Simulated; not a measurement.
This input for LuAl2Ge2 was spoiled on purpose:

```yaml
crystal:
  lattice:
    - [4.281388164008, 0.0, 0.0]
    - [-2.140694082004, 3.707790913493, 0.0]
    - [0.0, 0.0, 6.439622628]
  atoms:
    - { symbol: Lu, position: [0.0, 0.0, 0.0] }
    - { symbol: Al, position: [0.3333333333333, 0.6666666666667, 0.6509284961] }
    - { symbol: Al, position: [0.6666666666667, 0.3333333333333, 0.3490715039] }
    - { symbol: Ge, position: [0.3333333333333, 0.6666666666667, 0.2515100745] }
    - { symbol: Ge, position: [0.6666666666667, 0.3333333333333, 0.7484899255] }
basis:
  ecutwfc: 420
  ecutrho_ratio: 4
kpoints:
  mp_grid: { grid: [8, 8, 4] }
hamiltonian:
  xc: pbe
scf:
  occupations: { method: gaussian, width: 5.0 }
  max_iter: 50
output:
  forces: true
  stress: true
```

Launched as:
```sh
dft run input.yaml --threads 4 --pin off --max-ram 8192MiB --backend cpu --events-out ev --progress --plain --runs-dir out
```

What the program printed:

```
SCF iter   1: F=—  HF=-24414.955304 eV  |F-HF|=—  |Δ(HF+E_count)|=         —  Δρ=8.96e-2  dr2=5.24e0  ethr=1.77e-3  ⟨swp⟩=8.3  Hψ=13174  notcnv=0
SCF iter   2: F=—  HF=-24414.299485 eV  |F-HF|=—  |Δ(HF+E_count)|=   6.56e-1  Δρ=4.49e-2  dr2=1.39e0  ethr=1.77e-3  ⟨swp⟩=2.0  Hψ=3088  notcnv=0
SCF iter   3: F=—  HF=-24414.156001 eV  |F-HF|=—  |Δ(HF+E_count)|=   1.43e-1  Δρ=1.40e-2  dr2=1.80e-1  ethr=1.77e-3  ⟨swp⟩=2.0  Hψ=2681  notcnv=0
SCF iter   4: F=—  HF=-24414.117485 eV  |F-HF|=—  |Δ(HF+E_count)|=   3.85e-2  Δρ=1.13e-3  dr2=1.88e-3  ethr=3.05e-4  ⟨swp⟩=2.0  Hψ=3601  notcnv=0
SCF iter   5: F=—  HF=-24414.120749 eV  |F-HF|=—  |Δ(HF+E_count)|=   3.26e-3  Δρ=1.81e-3  dr2=4.02e-3  ethr=3.18e-6  ⟨swp⟩=2.9  Hψ=3784  notcnv=0
SCF iter   6: F=—  HF=-24414.120304 eV  |F-HF|=—  |Δ(HF+E_count)|=   4.45e-4  Δρ=2.47e-4  dr2=1.64e-4  ethr=3.18e-6  ⟨swp⟩=2.4  Hψ=3164  notcnv=0
SCF iter   7: F=—  HF=-24414.120294 eV  |F-HF|=—  |Δ(HF+E_count)|=   9.75e-6  Δρ=1.87e-4  dr2=4.13e-5  ethr=2.78e-7  ⟨swp⟩=2.3  Hψ=3392  notcnv=0
SCF iter   8: F=—  HF=-24414.120174 eV  |F-HF|=—  |Δ(HF+E_count)|=   1.20e-4  Δρ=1.06e-4  dr2=1.17e-5  ethr=7.00e-8  ⟨swp⟩=2.3  Hψ=3588  notcnv=0
SCF iter   9: F=—  HF=-24414.120169 eV  |F-HF|=—  |Δ(HF+E_count)|=   4.66e-6  Δρ=2.07e-5  dr2=5.54e-7  ethr=1.98e-8  ⟨swp⟩=2.8  Hψ=3931  notcnv=0
SCF iter  10: F=-24414.120169 eV  HF=-24414.120169 eV  |F-HF|=2.90e-8  |Δ(HF+E_count)|=   5.49e-8  Δρ=6.46e-6  dr2=5.85e-8  ethr=1.73e-10  ⟨swp⟩=5.9  Hψ=8278  notcnv=0
```

```
SCF 1 converged in 10 iterations: F = -24414.120169 eV  dr2 = 5.85e-8
SCF converged after 10 iterations
Free energy (F): -24414.120169 eV
E sigma→0 (E₀):  -24397.412443 eV
Entropy (-TS):   -33.415453 eV (-6683.091 meV/atom)
Fermi energy:    10.094106 eV
--- Forces (eV/Å), atoms counted from 1 ---
  atom   1  Lu     0.00000000     0.00000000     0.00000000
  atom   2  Al     0.00000000     0.00000000     0.17102982
  atom   3  Al     0.00000000     0.00000000    -0.17102982
  atom   4  Ge     0.00000000     0.00000000    -0.68384469
  atom   5  Ge     0.00000000     0.00000000     0.68384469
--- Stress (GPa, compression-positive) ---
       18.639117       0.000000       0.000000
        0.000000      18.639117       0.000000
        0.000000       0.000000      16.836363
  P = ⅓ Tr σ = 18.0382 GPa (180.382 kbar)
```

What is wrong with it?

A smearing of electronvolts. Against the sound input: scf.occupations: {"method": "gaussian", "width": 0.05} → {"method": "gaussian", "width": 5.0} (the cap on iterations is only a precaution).

The run converged all the same; its pressure of 18 GPa shows the fault against the sound run's. Its energy lies 339 meV/atom from the sound one. Cost: 1.2 s on 4 threads of AMD EPYC 9R45 96-Core Processor (Zen 5), with other jobs on the host, peak memory 0.61 GiB. The run before the change (PBE, 420 eV, 8×8×4 mesh) gave:

| run | P (GPa) | gap on the mesh (eV) | cell moment (μB) | largest force component (eV/Å) |
| --- | --- | --- | --- | --- |
| sound | 0.0 | metal | – | 0.001 |
| spoiled | 18.0 | metal | – | 0.684 |

The chain of runs began from a cell as deposited in COD, expanded in volume.

Of that run: The cell is a metal with an odd number of electrons, and spin polarisation wasn't tried.
